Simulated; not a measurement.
# Ga2Au: varying the input

Aim: change settings of a sound input for Ga2Au at random, sound and unsound, see how each run ends, and step back from each failure until it runs.

Computed with an electronic-structure code (DFT PBE, scalar-relativistic, plane waves, PAW for the reference; the trials change it, as their inputs show, unless a step's input says otherwise).

6 further runs of the same task are left out: 2 that didn't finish, 4 set aside as unsound or not needed.

### 1 The structure to begin with

The structure is cubic, space group Fm-3m (No. 225). Conventional cell: a = 6.108 Å, b = 6.108 Å, c = 6.108 Å, α = 90.00°, β = 90.00°, γ = 90.00°. Ga (site symmetry -43m) is surrounded by 4 Au at 2.64 Å. Au (site symmetry m-3m) has 8 Ga at 2.64 Å as nearest neighbours.

Structure file:

```xyz
3
Lattice="0.0000 3.0538 3.0538 3.0538 0.0000 3.0538 3.0538 3.0538 0.0000" Properties=species:S:1:pos:R:3 pbc="T T T"
Ga    1.5269    1.5269    1.5269
Ga    4.5807    4.5807    4.5807
Au    0.0000    0.0000    0.0000
```

Source of the structure: the Materials Project (structure only). It is taken as it stands there.

### 2 The reference run

input.yaml

```yaml
crystal:
  lattice:
    - [0.0, 3.0538195388, 3.0538195388]
    - [3.0538195388, 0.0, 3.0538195388]
    - [3.0538195388, 3.0538195388, 0.0]
  atoms:
    - { symbol: Ga, position: [0.25, 0.25, 0.25] }
    - { symbol: Ga, position: [0.75, 0.75, 0.75] }
    - { symbol: Au, position: [0.0, 0.0, 0.0] }
basis:
  ecutwfc: 420
kpoints:
  mp_grid: { grid: [4, 4, 4] }
hamiltonian:
  xc: pbe
scf:
  occupations: { method: gaussian, width: 0.1 }
output:
  forces: true
  stress: true
  eigenvalues: true
```

Started as:

```bash
$ dft run input.yaml --threads 1 --pin off --max-ram 1331MiB --backend cpu --events-out ev --progress --plain --runs-dir out
```

Output, shortened:

```text
Warning: RAYON_NUM_THREADS=1 ignored (pool sized by the plan → 1); use --threads N
[...]
Pseudopotentials: kind: paw
Pseudopotential: Ga, paw, valence charge 13, recommended cutoff 420 eV (normal), Ga.paw
Pseudopotential: Au, paw, valence charge 19, recommended cutoff 420 eV (normal), Au.paw
Functional definition: PBE
[...]
Crystal: 3 atoms, lattice volume = 56.959 Å³
Basis set: ecut = 420 eV, 1139 PW (Γ), exchange–correlation on 60×60×60 points (8 copies of the dense FFT grid, shifted against one another)
Bands: 27, of which v1, the nominal top of the filled ones, is band 23 counted from 1 (22 counted from 0)
Symmetry: 48 space group operations
Space group: Fm-3m (ITA 225), of the structure as read, at distance tolerance 3.8e-5 Å
k-points: 8 of 64
[...]
SCF iter   1: F=—  HF=-20716.042945 eV  |F-HF|=—  |Δ(HF+E_count)|=         —  Δρ=4.49e-3  dr2=9.64e-3  ethr=1.77e-3  ⟨swp⟩=5.4  Hψ=811  notcnv=0
[...]
SCF iter   6: F=-20716.041539 eV  HF=-20716.041539 eV  |F-HF|=2.94e-8  |Δ(HF+E_count)|=   1.25e-6  Δρ=8.54e-6  dr2=5.23e-8  ethr=2.22e-10  ⟨swp⟩=5.2  Hψ=983  notcnv=0
[...]
SCF converged after 6 iterations
Free energy (F): -20716.041539 eV
[...]
E sigma→0 (E₀):  -20716.037032 eV
Entropy (-TS):   -0.009012 eV (-3.004 meV/atom)
Fermi energy:    12.521540 eV
[...]
--- Forces (eV/Å), atoms counted from 1 ---
  atom   1  Ga     0.00000000     0.00000000     0.00000000
  atom   2  Ga     0.00000000     0.00000000     0.00000000
  atom   3  Au    -0.00000000     0.00000000    -0.00000000
[...]
--- Stress (GPa, compression-positive) ---
        4.667434      -0.000000       0.000000
       -0.000000       4.667434      -0.000000
        0.000000      -0.000000       4.667434
  P = ⅓ Tr σ = 4.6674 GPa (46.674 kbar)
--- Band table (eV; the first three rows and the last of 8) ---
  k-point 0: bands = ["-94.0681", "-45.4816", "-45.4816", "-45.4816", "-2.4754", "-2.4754", "-2.3994", "-2.3994", "-2.3994", "-2.2621", "-2.2621", "-2.2621", "-2.1534", "-2.1534", "1.7410", "6.5001", "6.5001", "6.5001", "7.5708", "7.5708", "11.9760", "16.2239", "16.2239", "16.2239", [...]
[...]
```

Run time: 3.4 s. Hardware: 1 thread of an x86-64 CPU, shared host; peak memory 0.32 GiB.

Read-out: -6905.3457 eV/atom at zero smearing, pressure 4.67 GPa and no gap on the mesh.

The inputs are trials, many of them unsound on purpose. Their numbers show the effect of the settings and aren't properties of the material. Energies are extrapolated to zero smearing. Many trials also carry a cap on SCF cycles, which stays when other changes are undone.

### 3 Trial 1

Changes to input.yaml since step 2:

```diff
@@ -12,7 +12,9 @@
 kpoints:
-  mp_grid: { grid: [4, 4, 4] }
+  mp_grid: { grid: [1, 1, 5] }
+  band_path: { path: [[0, 0, 0], [0.5, 0, 0], [0.5, 0.5, 0.5]], npoints: 4 }
 hamiltonian:
-  xc: pbe
+  xc: pw92
+  dispersion: d3bj
 scf:
-  occupations: { method: gaussian, width: 0.1 }
+  occupations: { method: tetrahedron }
 output:
```

Started as:

```bash
$ dft run input.yaml --threads 1 --pin off --max-ram 1331MiB --backend cpu --events-out ev --progress --plain --runs-dir out
```

Output, shortened:

```text
Warning: output.forces, output.stress, relax.cell or npt_langevin: where a Kohn–Sham band that disperses or a degenerate level is filled in part under the method tetrahedron, the forces or the stress that this run publishes need not agree with its energy (scf.occupations.method in the [...]
Warning: crystal.symmetry: narrowed to the stabiliser of the k-point mesh — unitary ops 48 → 12; excluded 36 operations that carry a point of the 1×1×5 mesh (shift [0, 0, 0]) off the mesh (the run samples exactly the mesh kpoints.mp_grid names, as under crystal.symmetry.detect: false, and [...]
Warning: the engine holds no damping parameters fitted to this dispersion correction and functional, so the run takes those fitted to pbe (hamiltonian.dispersion, under Limitations)
Warning: RAYON_NUM_THREADS=1 ignored (pool sized by the plan → 1); use --threads N
[...]
Pseudopotentials: kind: paw
Pseudopotential: Ga, paw, valence charge 13, recommended cutoff 420 eV (normal), Ga.paw
Pseudopotential: Au, paw, valence charge 19, recommended cutoff 420 eV (normal), Au.paw
Functional definition: SPW92
[...]
Crystal: 3 atoms, lattice volume = 56.959 Å³
Basis set: ecut = 420 eV, 1139 PW (Γ)
Bands: 27, of which v1, the nominal top of the filled ones, is band 23 counted from 1 (22 counted from 0)
Symmetry: 12 space group operations
k-points: 3 of 5
[...]
SCF iter   1: F=—  HF=-20272.717138 eV  |F-HF|=—  |Δ(HF+E_count)|=         —  Δρ=3.90e-2  dr2=1.19e0  ethr=1.77e-3  ⟨swp⟩=6.0  Hψ=295  notcnv=0
[...]
SCF iter   9: F=-20272.326547 eV  HF=-20272.326547 eV  |F-HF|=3.42e-9  |Δ(HF+E_count)|=   1.91e-7  Δρ=1.01e-5  dr2=6.97e-8  ethr=2.22e-10  ⟨swp⟩=3.0  Hψ=340  notcnv=0
[...]
NSCF: frozen V_eff on 9 k-points
SCF converged after 9 iterations
Stability not checked: this state was not tested for a lower state beside it, because cold or Methfessel-Paxton smearing, or corrected tetrahedra, fill the levels in a way that the test cannot read (fill_not_monotonic; see scf.lower_state_search)
Free energy (F): -20272.326547 eV
[...]
E sigma→0 (E₀):  -20272.326547 eV
Entropy (-TS):   -0.001625 eV (-0.542 meV/atom)
Fermi energy:    14.124120 eV
[...]
--- Forces (eV/Å), atoms counted from 1 ---
  atom   1  Ga     1.55985845     1.55985845    -1.55985845
  atom   2  Ga    -1.55985845    -1.55985845     1.55985845
  atom   3  Au    -0.00000000    -0.00000000    -0.00000000
[...]
--- Stress (GPa, compression-positive) ---
       19.313384      -5.474365       5.474365
       -5.474365      19.313384       5.474365
        5.474365       5.474365      19.313384
  P = ⅓ Tr σ = 19.3134 GPa (193.134 kbar)
--- Band table (eV) ---
[... band rows left out ...]
[...]
```

Run time: 3.9 s. Hardware: 1 thread of an x86-64 CPU, shared host; peak memory 0.3 GiB.

The run converges in 9 SCF iterations on 3 irreducible k-points: pressure 19.31 GPa, largest force 2.702 eV/Å, no gap on the mesh. It warns that the dispersion damping parameters are borrowed; that the mesh lowers the symmetry; that forces and stress under tetrahedra may miss the energy's slope.

### 4 Trial 2

Changes to input.yaml since step 2:

```diff
@@ -16,3 +16,4 @@
 scf:
-  occupations: { method: gaussian, width: 0.1 }
+  occupations: { method: fermi_dirac, width: 0.012 }
+  convergence: { dr2_threshold: "1e-13 eV" }
 output:
```

Started as:

```bash
$ dft run input.yaml --threads 1 --pin off --max-ram 1331MiB --backend cpu --events-out ev --progress --plain --runs-dir out
```

Output, shortened:

```text
[...]
SCF converged after 12 iterations
Free energy (F): -20716.035411 eV
[...]
E sigma→0 (E₀):  -20716.034131 eV
Entropy (-TS):   -0.002562 eV (-0.854 meV/atom)
Fermi energy:    12.483969 eV
[...]
--- Forces (eV/Å), atoms counted from 1 ---
  atom   1  Ga    -0.00000000    -0.00000000     0.00000000
  atom   2  Ga    -0.00000000    -0.00000000     0.00000000
  atom   3  Au    -0.00000000    -0.00000000    -0.00000000
[...]
--- Stress (GPa, compression-positive) ---
        4.770210      -0.000000      -0.000000
       -0.000000       4.770210       0.000000
       -0.000000       0.000000       4.770210
  P = ⅓ Tr σ = 4.7702 GPa (47.702 kbar)
--- Band table (eV; the first three rows and the last of 8) ---
  k-point 0: bands = ["-94.0622", "-45.4762", "-45.4762", "-45.4762", "-2.4732", "-2.4732", "-2.3972", "-2.3972", "-2.3972", "-2.2599", "-2.2599", "-2.2599", "-2.1511", "-2.1511", "1.7417", "6.5031", "6.5031", "6.5031", "7.5742", "7.5742", "11.9767", "16.2254", "16.2254", "16.2254", [...]
[...]
```

Run time: 4.4 s. Hardware: 1 thread of an x86-64 CPU, shared host; peak memory 0.32 GiB.

The run converges in 12 SCF iterations on 8 irreducible k-points: energy 0.97 meV per atom above the reference, pressure 4.77 GPa, no gap on the mesh.

### 5 Trial 3

Changes to input.yaml since step 2:

```diff
@@ -11,8 +11,14 @@
   ecutwfc: 420
+  ecutrho_ratio: 5
 kpoints:
-  mp_grid: { grid: [4, 4, 4] }
+  mp_grid: { grid: [3, 2, 2] }
 hamiltonian:
-  xc: pbe
+  xc: pbesol
+  dispersion: d3bj
 scf:
   occupations: { method: gaussian, width: 0.1 }
+  n_extra_bands: 0
+  mixing: { beta: 0.17, preconditioner: kerker }
+  initial_density: { chi_scale: 0, normalization: atom }
+  max_iter: 80
 output:
@@ -21 +27,2 @@
   eigenvalues: true
+  dos: { method: smearing }
```

Started as:

```bash
$ dft run input.yaml --threads 1 --pin off --max-ram 1331MiB --backend cpu --events-out ev --progress --plain --runs-dir out
```

Output:

```text
Error: inconsistent input (scf.n_extra_bands, scf.occupations.method): n_bands = 23 leaves no empty band above the 23 bands per channel that the deck's 45 electrons occupy, and the occupations search for the Fermi level (a smearing at a finite width, or tetrahedra): a level found among occupied bands alone can fill a metal as an insulator; raise scf.n_extra_bands until at least 24 bands are solved (omitted, it auto-derives to 27) (see scf.n_extra_bands in the input reference)
```

It took 0.7 s on 1 thread, shared host; peak memory 0.09 GiB.

The program refuses the input.

### 6 Trial 3, with the band count set back

Changes to input.yaml since step 5:

```diff
@@ -19,3 +19,2 @@
   occupations: { method: gaussian, width: 0.1 }
-  n_extra_bands: 0
   mixing: { beta: 0.17, preconditioner: kerker }
```

Started as:

```bash
$ dft run input.yaml --threads 1 --pin off --max-ram 1331MiB --backend cpu --events-out ev --progress --plain --runs-dir out
```

Output, shortened:

```text
Warning: crystal.symmetry: narrowed to the stabiliser of the k-point mesh — unitary ops 48 → 4; excluded 44 operations that carry a point of the 3×2×2 mesh (shift [0, 0, 0]) off the mesh (the run samples exactly the mesh kpoints.mp_grid names, as under crystal.symmetry.detect: false, and [...]
Warning: RAYON_NUM_THREADS=1 ignored (pool sized by the plan → 1); use --threads N
[...]
Pseudopotentials: kind: paw
Pseudopotential: Ga, paw, valence charge 13, recommended cutoff 420 eV (normal), Ga.paw
Pseudopotential: Au, paw, valence charge 19, recommended cutoff 420 eV (normal), Au.paw
Functional definition: PBEsol
[...]
Crystal: 3 atoms, lattice volume = 56.959 Å³
Basis set: ecut = 420 eV, 1139 PW (Γ), exchange–correlation on 72×72×72 points (8 copies of the dense FFT grid, shifted against one another)
Bands: 27, of which v1, the nominal top of the filled ones, is band 23 counted from 1 (22 counted from 0)
Symmetry: 4 space group operations
k-points: 6 of 12
[...]
SCF iter   1: F=—  HF=-20495.923793 eV  |F-HF|=—  |Δ(HF+E_count)|=         —  Δρ=8.55e-2  dr2=5.09e0  ethr=3.10e-3  ⟨swp⟩=4.5  Hψ=574  notcnv=0
[...]
SCF iter  11: F=-20494.795982 eV  HF=-20494.795982 eV  |F-HF|=1.04e-9  |Δ(HF+E_count)|=   2.16e-8  Δρ=1.67e-6  dr2=1.68e-9  ethr=2.22e-10  ⟨swp⟩=5.7  Hψ=643  notcnv=0
[...]
SCF converged after 11 iterations
Free energy (F): -20494.795982 eV
[...]
E sigma→0 (E₀):  -20494.778354 eV
Entropy (-TS):   -0.035257 eV (-11.752 meV/atom)
Fermi energy:    13.149375 eV
[...]
--- Forces (eV/Å), atoms counted from 1 ---
  atom   1  Ga     0.00918355    -0.11949163    -0.11949163
  atom   2  Ga    -0.00918355     0.11949163     0.11949163
  atom   3  Au     0.00000000     0.00000000     0.00000000
[...]
--- Stress (GPa, compression-positive) ---
       -3.518851      -2.067536      -2.067536
       -2.067536      -3.373745       0.742638
       -2.067536       0.742638      -3.373745
  P = ⅓ Tr σ = -3.4221 GPa (-34.221 kbar)
--- Band table (eV; the first three rows and the last of 6) ---
  k-point 0: bands = ["-94.4583", "-45.8521", "-45.8295", "-45.7733", "-2.5517", "-2.5499", "-2.4821", "-2.4755", "-2.4701", "-2.3433", "-2.3362", "-2.3312", "-2.2256", "-2.2242", "1.5488", "6.2146", "6.2197", "6.2464", "7.2780", "7.2964", "11.8322", "16.0270", "16.0315", "16.0398", [...]
[...]
```

Run time: 4.3 s. Hardware: 1 thread of an x86-64 CPU, shared host; peak memory 0.32 GiB.

The run converges in 11 SCF iterations on 6 irreducible k-points: pressure -3.42 GPa, largest force 0.169 eV/Å, no gap on the mesh. It warns that the mesh lowers the symmetry.

(Continued in part 2 of 2.)
